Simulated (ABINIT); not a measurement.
Wanted: the native input for an ABINIT 10.8.3 (patched build) run.

```
Task                : equation of state
Functional          : PBEsol
Potentials or basis : JTH PAW PBE v2.0
Cutoff              : 599 eV
k mesh              : 11 × 11 × 11
Occupations         : fermi-dirac, width 0.05 eV
Spin                : no spin polarisation
Fine-grid cutoff    : 1197.3 eV
```

PdRh:

```
Pd Rh
1.0
     1.37921    0.79629    4.49525
    -1.37921    0.79629    4.49525
     0.00000   -1.59258    4.49525
Pd Rh
1 1
Direct
  0.00000 0.00000 0.00000
  0.50000 0.50000 0.50000
```

The cell comes from a database or a generator and needn't be the stable form of this composition.

These files were run (other wordings do the same):

run.abi

```
# Datasets: one volume each
ndtset 7
getwfk -1
scalecart1 3*0.9795861087
scalecart2 3*0.9864848297
scalecart3 3*0.9932883884
scalecart4 3*1.0000000000
scalecart5 3*1.0066227096
scalecart6 3*1.0131594038
scalecart7 3*1.0196128224

# Pseudopotentials
pp_dirpath "./"
pseudos "Pd.GGA_PBE-JTH.xml, Rh.GGA_PBE-JTH.xml"

# Structure
acell 3*1.0 Angstrom
rprim
     1.3792149729     0.7962901359     4.4952460509
    -1.3792149729     0.7962901359     4.4952460509
     0.0000000000    -1.5925802718     4.4952460509
ntypat 2
znucl 46 45
natom 2
typat 1 2
xred
     0.0000000000     0.0000000000     0.0000000000
     0.5000000000     0.5000000000     0.5000000000

# Plane-wave basis
ecut 22.0
pawecutdg 44.0
pawxcdev 0

# k points
kptopt 1
ngkpt 11 11 11
nshiftk 1
shiftk 0.0 0.0 0.0

# Exchange and correlation
ixc -116133

# Bands and occupations
nband 22
occopt 3
tsmear 0.05 eV

# SCF cycle
nstep 100
tolvrs 1.0e-9

# Output
iomode 3
prtwf 1
prtden 0
prteig 0
prtebands 0
enunit 1
```

Potentials or basis: JTH PAW PBE v2.0.

Command:

```sh
$ abinit run.abi > log 2>&1
```

Results of the run:

```yaml
Equilibrium_volume: 14.02 Å³/atom
Bulk_modulus_at_fixed_shape_and_positions: 247 GPa
Pressure_derivative_of_the_bulk_modulus: 5.3
```

Caveat: pressures at fixed basis lie under the slope of the energies; the cell was scaled at fixed shape and fractional positions, which overstates the stiffness of a crystal with free parameters, most of all of layers and chains; the PAW data sets were made with another functional, which shifts forces and pressure a little.

Wall time 43 min on 1 thread of Arm Neoverse V2, on a shared host, peak memory 0.33 GiB.
